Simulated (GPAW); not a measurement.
Runs of GPAW 26.7.0 on NbB2. Symmetry: P6/mmm, No. 191, hexagonal system. The conventional cell has a = 3.086 Å, b = 3.086 Å, c = 3.306 Å, α = 90.00°, β = 90.00°, γ = 120.00°. Nb (site symmetry 6/mmm) is surrounded by 12 B at 2.43 Å. Around B (site symmetry -6m2) lie 3 B at 1.78 Å. 

```csv
task,level,cell,k mesh,optimizer,fmax,max steps,convergence,gap on the mesh (eV),pressure (GPa),relaxed volume (Å³/atom)
single point,PBEsol,"atoms moved at random, drawn with an rms of 0.05 Å",10 × 10 × 8,-,-,-,-,none,-0.1,-
relaxation of cell and atoms,PBEsol,relaxed,7 × 7 × 6,BFGS,0.02 eV/Å,60,density=1e-05 forces=0.0001,none,0.1,(a)
relaxation of cell and atoms,PBEsol+D4,relaxed,7 × 7 × 6,BFGS,0.02 eV/Å,60,density=1e-05 forces=0.0001,none,0.0,8.94
relaxation of cell and atoms,PBEsol+D3(BJ),relaxed,7 × 7 × 6,BFGS,0.02 eV/Å,60,density=1e-05 forces=0.0001,none,-0.2,8.86
relaxation of cell and atoms,PBEsol+D3(BJ)+ATM,relaxed,7 × 7 × 6,BFGS,0.02 eV/Å,60,density=1e-05 forces=0.0001,none,-0.1,8.91
```

Alike in all rows: potentials or basis PAW data sets generated in the run's folder for this functional, pw; no spin polarisation; cutoff (eV) 800; smearing fermi-dirac 0.05 eV.

Q: Estimate the missing entries.

A: (a) 9.07.

Caveats: the real-space grid changes only in steps as the cell moves (some runs); pairwise dispersion overbinds metals, which lowers pressure and volume (some runs).

A k mesh can miss the band edges, and the runs leave out spin-orbit coupling on Nb.

A gap of «none» marks a metal or a gap under the smearing width.

Runs at the PBE level aren't shown here.

Time and hardware: 5 timed runs behind this (inputs of 3 atoms) needed 29 s to 3.5 min of wall time each (median 55 s), on one thread of Arm Neoverse V2 or Intel Xeon 6975P-C (Granite Rapids). For example: PBEsol cell relaxation, 29 s; PBEsol+D3(BJ) cell relaxation, 45 s; PBEsol+D4 cell relaxation, 84 s; PBEsol single point, 3.5 min. The times give a sense of scale, and aren't a controlled comparison. The hosts were shared with other jobs, which can slow a run.
